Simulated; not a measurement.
# CdSnF$_{6}$: ab initio molecular dynamics

Method: DFT PBE+D3(BJ), scalar-relativistic, plane waves, PAW. Settings: plane waves to 420 eV, k-mesh 2×2×2 (shifted by 0.5, 0.5, 0.5 steps), Fermi–Dirac smearing 0.16 eV. The mesh is coarse. No spin polarisation.

16 atoms, starting at 1.06 times the perfect crystal's volume (space group R-3, the cell as given, not relaxed at this level); Langevin thermostat and barostat at 1800 K (friction 0.05 fs⁻¹), target pressure 2 GPa; 38 steps of 4 fs. The run is short and not equilibrated. The steps keep the starting cell's plane waves. The time step is on the long side.

First frame:

```
CELL_PARAMETERS angstrom
-2.73766 -4.74177 0.00000
-2.73766 1.58059 4.91793
-5.47532 3.16118 -4.91793
ATOMIC_POSITIONS crystal
Cd 0.50000 0.50000 0.00000
Cd 0.00000 0.00000 0.50000
Sn 0.50000 0.50000 0.50000
Sn 0.00000 0.00000 0.00000
F 0.89500 0.66500 0.91400
F 0.39500 0.16500 0.41400
F 0.30600 0.86600 0.11500
F 0.80600 0.36600 0.61500
F 0.29900 0.47100 0.72000
F 0.79900 0.97100 0.22000
F 0.10500 0.33500 0.08600
F 0.60500 0.83500 0.58600
F 0.69400 0.13400 0.88500
F 0.19400 0.63400 0.38500
F 0.70100 0.52900 0.28000
F 0.20100 0.02900 0.78000
```

```yaml
Mean_temperature_over_the_second_half: 1768 K
Mean_pressure_over_the_second_half_kinetic_part_included: -1.3 GPa
Mean_potential_energy_above_the_perfect_crystal_as_given_at_volume_ratio_1;_besides_heat_the_difference_comes_from_the_volume_6_%_larger_and_the_crystal's_own_forces_of_up_to_1.11_eV/Å_and_pressure_of_-8.2_GPa;_its_own_run_had_another_smearing_without_effect_beside_its_gap: 72 meV/atom
Mean_volume_over_the_second_half: 16.01 Å³/atom
Mean-square_drift_of_Cd_from_first_to_last_step_mean_shift_of_all_atoms_removed: 0.18 Å²
Mean-square_drift_of_F_from_first_to_last_step_mean_shift_of_all_atoms_removed: 0.31 Å²
Mean-square_drift_of_Sn_from_first_to_last_step_mean_shift_of_all_atoms_removed: 0.05 Å²
```

Pair distribution functions g(r), second half of the run, up to half the cell's height:

```csv
r (Å),Cd-F,F-F,F-Sn
1.65,0.0,0.0,0.0
1.75,0.0,0.0,0.1
1.85,0.0,0.0,3.1
1.95,0.5,0.0,5.2
2.05,2.0,0.0,8.8
2.15,3.3,0.0,4.9
2.25,4.5,0.1,2.1
2.35,2.5,0.2,0.1
2.45,2.3,0.5,0.0
2.55,1.6,0.9,0.0
2.65,0.8,1.4,0.0
```

Along the run (potential energy from its first value; pressure with the kinetic part):

```
t (fs) T (K)  ΔE_pot (meV/atom) P (GPa)
   0.0   1688                0.0    -10.0
   4.0   1857               14.7     -9.1
   8.0   1557               33.9     -7.7
  12.0   1337               53.5     -5.6
  16.0   1482               67.0     -3.4
  20.0   1536               58.7     -2.5
  24.0   1842               54.0     -1.6
  28.0   1365               54.2     -1.4
  32.0   1619               43.0     -1.9
  36.0   1688               32.7     -3.0
  40.0   2015               33.8     -3.7
  44.0   1790               55.8     -4.5
  48.0   1297               78.8     -5.2
  52.0   1587               93.0     -4.8
  56.0   1832              102.6     -3.8
  60.0   2383               99.1     -2.2
  64.0   1843               92.6     -1.1
  68.0   2361               79.3     -0.2
  72.0   2572               65.1     -0.6
  76.0   2234               61.2     -1.3
  80.0   1759               56.7     -2.1
  84.0   1332               48.4     -2.8
  88.0   1423               34.7     -3.0
  92.0   1947               16.9     -2.7
  96.0   1963                3.9     -2.5
 100.0   2654               -4.8     -1.8
 104.0   2279                3.0     -1.4
 108.0   2028               23.0     -0.2
 112.0   1429               38.2      0.4
 116.0   1559               41.5      1.3
 120.0   1749               25.8      1.2
 124.0   1794               -4.2      0.2
 128.0   2390              -30.3     -0.8
 132.0   2139              -29.6     -2.2
 136.0   1541              -17.8     -3.3
 140.0   1110               -3.8     -3.4
 144.0   1196               19.5     -1.9
 148.0   1243               23.7     -0.6
 152.0   1582                6.2      0.9
```

Wall-clock times with 16 atoms in the input: PBE+D3(BJ) single point, 2.7 s; PBE+D3(BJ) dynamics run, 1.7 min. They ran on 4 threads (processor not recorded). Launch command: `dft run input.yaml --threads 4 --pin off --max-ram 5120MiB --backend cpu --events-out ev --progress --plain --runs-dir out`. The times give a sense of scale, and aren't a controlled comparison. The program was a development build.
